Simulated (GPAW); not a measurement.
Wanted: an ASE script for a GPAW 26.7.0 run.

```
Task                : band structure
Functional          : PBEsol
Potentials or basis : PAW data sets generated in the run's folder for this functional
Cutoff              : 600 eV
Basis               : pw
k mesh              : 7 × 7 × 7
Occupations         : fermi-dirac, width 0.05 eV
Spin                : no spin polarisation
Maxiter             : 150
Band path           : GXWKGLUWLK,UX
Band points         : 100
```

Sn2Pt:

```
Pt Sn
1.0
     0.00000    3.21250    3.21250
     3.21250    0.00000    3.21250
     3.21250    3.21250    0.00000
Pt Sn
1 2
Cartesian
  0.0000 0.0000 0.0000
  4.8187 4.8187 4.8187
  1.6062 1.6062 1.6062
```

One way to write it, as run:

run.py

```python
from ase import Atoms
from ase.dft.bandgap import bandgap
from ase.io import write
from ase.units import GPa
from gpaw import GPAW, PW, setup_paths

setup_paths.insert(0, '.')

atoms = Atoms(['Pt', 'Sn', 'Sn'],
              cell=[[0.0, 3.2125, 3.2125],
                    [3.2125, 0.0, 3.2125],
                    [3.2125, 3.2125, 0.0]],
              scaled_positions=[[0.0, 0.0, 0.0],
                                [0.75, 0.75, 0.75],
                                [0.25, 0.25, 0.25]],
              pbc=True)

calc = GPAW(mode=PW(600),
            xc='PBEsol',
            kpts={'size': (7, 7, 7), 'gamma': True},
            occupations={'name': 'fermi-dirac', 'width': 0.05},
            nbands=36,
            convergence={'density': 1e-05, 'energy': 1e-05},
            maxiter=150,
            txt='gpaw.txt')
atoms.calc = calc
energy = atoms.get_potential_energy()
forces = atoms.get_forces()
stress = atoms.get_stress()
calc.write('gs.gpw')
write('result.traj', atoms)
print(f'Energy: {energy:.6f} eV')
print('Forces (eV/A):')
print(forces.round(4))
print('Stress (GPa):', (stress / GPa).round(3))
print('Fermi level:', round(calc.get_fermi_level(), 4), 'eV')
print(f'Gap: {bandgap(calc)[0]:.4f} eV, direct: {bandgap(calc, direct=True)[0]:.4f} eV')

path = atoms.cell.bandpath('GXWKGLUWLK,UX', npoints=100, eps=1e-4)
bs_calc = calc.fixed_density(kpts=path, symmetry='off', nbands=53,
                             convergence={'bands': 'CBM+6.0', 'eigenstates': 1e-6}, txt='bands.txt')
bs = bs_calc.band_structure()
bs.write('bs.json')
print(f'Gap on the path: {bandgap(bs_calc)[0]:.4f} eV')
```

Potentials or basis: PAW data sets generated in the run's folder for this functional, pw.

Run with:

```console
$ gpaw-setup -f PBEsol Pt Sn
$ OMP_NUM_THREADS=1 python run.py
```

It gave:

```json
{"Pressure": "1.3 GPa", "Band gap along the path": "none (metal or under the smearing width)"}
```

Caveat: spin-orbit coupling is left out, which moves the levels of the heavy elements.

It took 2.5 min on 1 thread of Arm Neoverse V2, with other jobs on the host, peak memory 0.47 GiB.
